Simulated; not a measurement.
## Calculated with an electronic-structure code: LaAs, vacancy hop by nudged elastic band

Input:

```yaml
crystal:
  lattice:
    - [0.0, 6.206114, 6.206114]
    - [6.206114, 0.0, 6.206114]
    - [6.206114, 6.206114, 0.0]
  atoms:
    - { symbol: La, position: [0.00618706, -0.00395264, -0.00335473] }
    - { symbol: As, position: [0.25209996, 0.24903848, 0.2476646] }
    - { symbol: La, position: [0.00214719, -0.00098836, 0.4984053] }
    - { symbol: As, position: [0.24624836, 0.25095614, 0.75218646] }
    - { symbol: La, position: [-0.00207417, 0.49742485, -0.00103667] }
    - { symbol: As, position: [0.24414161, 0.75712912, 0.24971874] }
    - { symbol: La, position: [0.00244689, 0.50197512, 0.49514865] }
    - { symbol: As, position: [0.25182423, 0.74511583, 0.75068156] }
    - { symbol: La, position: [0.50026643, 0.00300936, -0.00152066] }
    - { symbol: As, position: [0.75152392, 0.24931068, 0.24798468] }
    - { symbol: As, position: [0.74872296, 0.24954421, 0.74846381] }
    - { symbol: La, position: [0.50475152, 0.49675757, -0.00256811] }
    - { symbol: As, position: [0.75213984, 0.74728539, 0.25123483] }
    - { symbol: La, position: [0.502108, 0.49689948, 0.50101616] }
    - { symbol: As, position: [0.74927254, 0.75193455, 0.7510959] }
kpoints:
  mp_grid: { grid: [2, 2, 2] }
magnetization:
  spin_polarized: false
scf:
  occupations: { method: cold, width: 0.15 }
hamiltonian:
  pseudopotentials: { kind: paw }
  xc: pbe
basis:
  ecutwfc: 420
neb:
  images: 3
  relax_end_points: true
  climbing: true
  f_tol: 0.1
  max_iterations: 40
  order_check: false
  final_atoms:
    - { symbol: La, position: [0.00618706, -0.00395264, -0.00335473] }
    - { symbol: As, position: [0.25209996, 0.24903848, 0.2476646] }
    - { symbol: La, position: [0.00214719, -0.00098836, 0.4984053] }
    - { symbol: As, position: [0.24624836, 0.25095614, 0.75218646] }
    - { symbol: La, position: [-0.00207417, 0.49742485, -0.00103667] }
    - { symbol: As, position: [0.24414161, 0.75712912, 0.24971874] }
    - { symbol: La, position: [0.00244689, 0.50197512, 0.49514865] }
    - { symbol: As, position: [0.25182423, 0.74511583, 0.75068156] }
    - { symbol: La, position: [0.50026643, 0.00300936, -0.00152066] }
    - { symbol: As, position: [0.75152392, 0.24931068, 0.24798468] }
    - { symbol: As, position: [0.74872296, 0.24954421, 0.74846381] }
    - { symbol: La, position: [0.49926221, 0.00580657, 0.49557751] }
    - { symbol: As, position: [0.75213984, 0.74728539, 0.25123483] }
    - { symbol: La, position: [0.502108, 0.49689948, 0.50101616] }
    - { symbol: As, position: [0.74927254, 0.75193455, 0.7510959] }
```

Launch command:

```bash
dft run input.yaml --threads 4 --pin off --max-ram 8192MiB --backend cpu --events-out ev --progress --plain --runs-dir out
```

Origin of the cell: a database entry, scaled a little.

The cell is 2×2×2 cells of LaAs with one La taken out; atom 12 (La) hops into the empty site, 4.34 Å away before the end points are relaxed. All atoms were shaken by about 0.02 Å first.

Output (shortened):

```
Warning: neb: disabling space-group detection — the band's intermediate images generally break the endpoint symmetry, so no spatial operation reduces the k-mesh or symmetrises the density, ex […]
Pseudopotentials: kind: paw
Pseudopotential: La, paw, valence charge 11, recommended cutoff 420 eV (normal), La.paw
Pseudopotential: As, paw, valence charge 15, recommended cutoff 420 eV (normal), As.paw
Functional definition: PBE
  exchange = pbe_x(kappa = kappa, mu = beta*pi^2/3)
  correlation = pbe_c(beta = beta)
parallel-image band execution: 2 concurrent image workers
NEB image 0
Crystal: 15 atoms, lattice volume = 478.068 Å³
Basis set: ecut = 420 eV, 9377 PW (Γ), exchange–correlation on 120×120×120 points (8 copies of the dense FFT grid, shifted against one another)
Bands: 119, of which v1, the nominal top of the filled ones, is band 99 counted from 1 (98 counted from 0)
[… 6 lines left out …]
Initial density: superposition of atomic densities (neutral atoms: chi_scale 0, normalization atom), corrected by the library's trained network
Functional: x = pbe(κ = 0.804, μ = 0.219515), c = pbe(β = 0.066725)
SCF iter   1: F=—  HF=-82618.085438 eV  Δρ=2.27e-3  dr2=5.22e-2
SCF iter   2: F=—  HF=-82618.064708 eV  S|Δr|=    0.00e0  Δρ=9.88e-4  dr2=6.38e-3  defer=16
SCF iter   3: F=—  HF=-82618.063960 eV  S|Δr|=    0.00e0  Δρ=2.95e-4  dr2=1.50e-3  defer=16
[… 2 lines left out …]
SCF iter   6: F=—  HF=-82618.063999 eV  S|Δr|=    0.00e0  Δρ=1.47e-5  dr2=2.39e-6  defer=16
SCF iter   7: F=—  HF=-82618.063998 eV  S|Δr|=    0.00e0  Δρ=5.36e-6  dr2=3.22e-7  defer=16
SCF iter   8: F=-82618.063998 eV  HF=-82618.063998 eV  S|Δr|=    0.00e0  Δρ=1.98e-6  dr2=4.72e-8
NEB iter   1: max|band force component| = 5.646e0 eV/Å  barrier→ = 6.3348 eV  barrier← = 6.3349 eV  Δτ_max = 0.2000 Å  (47 SCF iters)
NEB iter   2: max|band force component| = 2.653e0 eV/Å  barrier→ = 3.2626 eV  barrier← = 3.2626 eV  Δτ_max = 0.1558 Å  (30 SCF iters)
NEB iter   3: max|band force component| = 1.178e0 eV/Å  barrier→ = 2.3775 eV  barrier← = 2.3775 eV  Δτ_max = 0.1333 Å  (25 SCF iters)
NEB iter   4: max|band force component| = 2.104e-1 eV/Å  barrier→ = 2.0817 eV  barrier← = 2.0817 eV  CI = image 2  Δτ_max = 0.0577 Å  (25 SCF iters)
NEB iter   5: max|band force component| = 7.919e-2 eV/Å  barrier→ = 2.0465 eV  barrier← = 2.0466 eV  CI = image 2  Δτ_max = 0.0178 Å  (22 SCF iters)
NEB iter   6: max|band force component| = 5.119e-2 eV/Å  barrier→ = 2.0438 eV  barrier← = 2.0438 eV  CI = image 2  Δτ_max = 0.0000 Å  (7 SCF iters)
--- NEB band (5 images, 6 band iterations, 156 SCF iterations, 58 more in tests of the images' electronic states and relaxations of end points) ---
  forward barrier  = 2.043775 eV
  backward barrier = 2.043788 eV
  lagrangian_above_aufbau_ev (what the smearing adds, to first order; not taken off the barriers): saddle image -0.009342 eV, end points +0.019680 and +0.019732 eV
  climbing image's point = of an order that was not read
  energies are F+E_penalty+E_count in eV, relative to image 0
  image     s (Å)  Δ vs image 0  max|band force component| (eV/Å)
      0    0.0000      0.000000                                 —
      1    1.2401      1.054415                          5.107e-2
  *   2    2.4880      2.043775                          3.881e-2
      3    3.7360      1.053992                          5.119e-2
      4    4.9764     -0.000013                                 —
```

The converged band:

| image | path over all atoms (Å) | ΔF (eV) | La x | y | z (Å) |
| --- | --- | --- | --- | --- | --- |
| 0 | 0.00 | 0.000 | 3.09 | 3.10 | 6.21 |
| 1 | 1.24 | 1.054 | 3.09 | 3.80 | 5.50 |
| 2 | 2.49 | 2.044 | 3.09 | 4.65 | 4.66 |
| 3 | 3.74 | 1.054 | 3.10 | 5.50 | 3.81 |
| 4 | 4.98 | 0.000 | 3.10 | 6.20 | 3.11 |

Relaxed start, forces in eV/Å:

```xyz
15
Lattice="0.000 6.206 6.206 6.206 0.000 6.206 6.206 6.206 0.000" Properties=species:S:1:pos:R:3:forces:R:3 pbc="T T T" image=0
La   -0.010   -0.001    0.002    0.001   -0.001   -0.001
As    3.094    3.009    3.104   -0.001   -0.004    0.000
La    3.093    3.101    0.001    0.001   -0.001    0.000
As    6.290    6.205    3.104    0.003    0.000    0.001
La    3.094   -0.001    3.105    0.000    0.001    0.000
As    6.196    3.101    6.207    0.000    0.000    0.000
La    6.196    3.102    3.104    0.002   -0.001   -0.001
As    9.300    6.204    6.116   -0.001    0.002   -0.004
La   -0.010    3.102    3.104    0.000    0.000    0.001
As    3.094    6.204    6.302   -0.001    0.001    0.002
As    6.196    9.308    6.206    0.001    0.000    0.001
La    3.093    3.102    6.207   -0.001    0.000    0.002
As    6.104    6.205    9.310   -0.003    0.001    0.001
La    6.196    6.205    6.208    0.000    0.001   -0.001
As    9.300    9.402    9.310   -0.002    0.002   -0.001
```

Highest image (2), forces in eV/Å:

```xyz
15
Lattice="0.000 6.206 6.206 6.206 0.000 6.206 6.206 6.206 0.000" Properties=species:S:1:pos:R:3:forces:R:3 pbc="T T T" image=2
La   -0.135    0.121    0.126   -0.011   -0.009   -0.009
As    3.095    2.662    2.667    0.000    0.028    0.028
La    3.095    3.298   -0.196    0.000    0.039   -0.039
As    6.055    6.022    3.286   -0.007   -0.004    0.004
La    3.095   -0.201    3.303    0.000   -0.039    0.039
As    6.055    3.281    6.027   -0.007    0.004   -0.004
La    6.324    2.977    2.981    0.011    0.009    0.009
As    9.301    6.278    6.283    0.000   -0.007   -0.007
La   -0.135    2.976    2.981   -0.011    0.009    0.009
As    3.095    6.642    6.646    0.000   -0.028   -0.028
As    6.342    9.487    6.027    0.007    0.003   -0.003
La    3.094    4.652    4.657    0.001    0.000    0.000
As    6.342    6.022    9.492    0.007   -0.003    0.003
La    6.324    6.327    6.332    0.012   -0.009   -0.009
As    9.301    9.232    9.236    0.000    0.007    0.007
```

Relaxed end, forces in eV/Å:

```xyz
15
Lattice="0.000 6.206 6.206 6.206 0.000 6.206 6.206 6.206 0.000" Properties=species:S:1:pos:R:3:forces:R:3 pbc="T T T" image=4
La   -0.007   -0.004    0.003    0.000    0.000   -0.001
As    3.097    3.099    3.012    0.000    0.001    0.000
La    3.096    3.098    0.003    0.001    0.000    0.000
As    6.199    6.202    3.106    0.000    0.000    0.001
La    3.096   -0.004    3.106    0.001   -0.001   -0.001
As    6.293    3.099    6.209    0.000    0.000    0.000
La    6.199    3.099    3.106    0.000    0.000   -0.001
As    9.303    6.107    6.209    0.000    0.000    0.001
La   -0.007    3.099    3.106    0.000    0.000    0.000
As    3.096    6.295    6.209    0.000    0.000    0.000
As    6.106    9.305    6.209    0.000    0.000    0.000
La    3.096    6.202    3.106    0.000    0.000    0.000
As    6.200    6.202    9.312   -0.001    0.000    0.001
La    6.199    6.202    6.209    0.000    0.000   -0.001
As    9.303    9.305    9.406   -0.001    0.000    0.000
```

Barrier of this path: 2.04 eV forwards, 2.04 eV backwards, after 6 band iterations.

Caveats: no moments, though an odd count or open d shells may carry them; no spin-orbit coupling, though heavy elements are present; the k mesh is coarse if the cell is a metal; a small cell with a neutral vacancy and no spin, whose shape can make like sites unlike; the cell is held at a rescaled volume, and strain moves barriers; the hop was drawn among near neighbours and need not be the easiest path; few images and a loose tolerance, and neither the top nor the ends were tested for their order.

The run took 170 s of wall time on 4 CPU thread(s) of a shared host, from the program's own first density.
